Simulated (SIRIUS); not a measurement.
## Ga2O3: single point with PBE

The system is Ga2O3.

```xyz
10
Lattice="2.3179 1.2581 4.4743 -2.5510 1.4287 4.5492 0.0312 -3.0044 4.6137" Properties=species:S:1:pos:R:3 pbc="T T T"
Ga   -0.0777   -0.1081    4.8541
Ga   -0.0329   -0.0594    1.9775
Ga   -0.1181   -0.2075    8.7913
Ga   -0.1558   -0.2684   11.6644
O    -1.1324    1.2958    7.9375
O    -0.8006   -1.7461    8.0079
O     1.5577   -0.0994    7.9207
O     0.9209   -1.6026    5.6984
O     0.6070    1.4082    5.6278
O    -1.7774   -0.2001    5.7061
```

```json
{
  "Program": "SIRIUS 7.12.0",
  "Task": "single point",
  "Functional": "PBE",
  "Potentials or basis": "PseudoDojo 0.5 PBE standard (scalar relativistic)",
  "Cutoff": "1152 eV",
  "Density cutoff": "4606 eV",
  "k mesh": "3 × 3 × 3",
  "Occupations": "fermi-dirac, width 0.05 eV",
  "Spin": "no spin polarisation"
}
```

```
Pressure               : 11.7 GPa
Largest force          : 0.970 eV/Å
Band gap on the k mesh : 2.79 eV
```

Forces on the atoms (eV/Å):
```
Ga   0.530 -0.756 -0.298
Ga   0.217  0.035  0.051
Ga  -0.779  0.527  0.135
Ga  -0.413  0.174 -0.070
O    0.337  0.146 -0.012
O   -0.088 -0.162 -0.158
O    0.158 -0.269 -0.175
O   -0.165 -0.340  0.017
O    0.072  0.698  0.287
O    0.131 -0.052  0.225
```

Stress tensor (GPa, compression positive):
```
19.06  9.86  3.82
 9.86  9.84  5.78
 3.82  5.78  6.18
```

It took 110 s on 4 threads of AMD EPYC 9R14 (Zen 4) (shared host), peak memory 0.85 GiB.

Caveat: the k mesh is coarse (spacing up to 0.54 Å⁻¹), so the values aren't converged; an odd mesh through Γ misses points on the zone boundary, where band edges often lie.
